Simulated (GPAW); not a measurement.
CuNi:

```
CELL_PARAMETERS angstrom
2.47156 0.00000 0.00000
-1.23578 2.14044 0.00000
0.00000 0.00000 4.09997
ATOMIC_POSITIONS crystal
Cu 0.00000 0.00000 0.50000
Ni 0.66667 0.33333 0.00000
```

The cell comes from a database or a generator and needn't be the stable form of this composition.

Base run:

| Quantity | Value |
| --- | --- |
| Program | GPAW 26.7.0 |
| Functional | LDA |
| Potentials or basis | the program's PAW data sets (release 1.2.1) made for this functional |
| Cutoff | 600 eV |
| Basis | pw |
| k mesh | 12 × 12 × 7 |
| Occupations | gaussian, width 0.05 eV |
| Spin | collinear spin, ferromagnetic start |
| Starting moments | [0.6, 1.0] μB |

Its results: band gap on the k mesh none (metal or under the smearing width); pressure -6.9 GPa; net moment 0.00 μB per cell.

Task: The run is repeated on the same cell with these changes: functional from LDA to PBEsol; potentials or basis from the program's PAW data sets (release 1.2.1) made for this functional to PAW data sets generated in the run's folder for this functional. What comes out?

Result: Band gap on the k mesh none (metal or under the smearing width); pressure 1.2 GPa; net moment 0.00 μB per cell.

Caveats: with these Cu and Au data sets, volumes or pressures lay over 1.5 % or 2 GPa off other programs in two to four cells of ten; the stock nickel data set gives pressures a few GPa off other programs.

Wall times with 2 atoms in the input: LDA single point, 88 s; PBEsol single point, 1.9 min. They ran on one thread of Arm Neoverse V1. Each time covers all that its run computed. The hosts were shared with other jobs, which can slow a run.
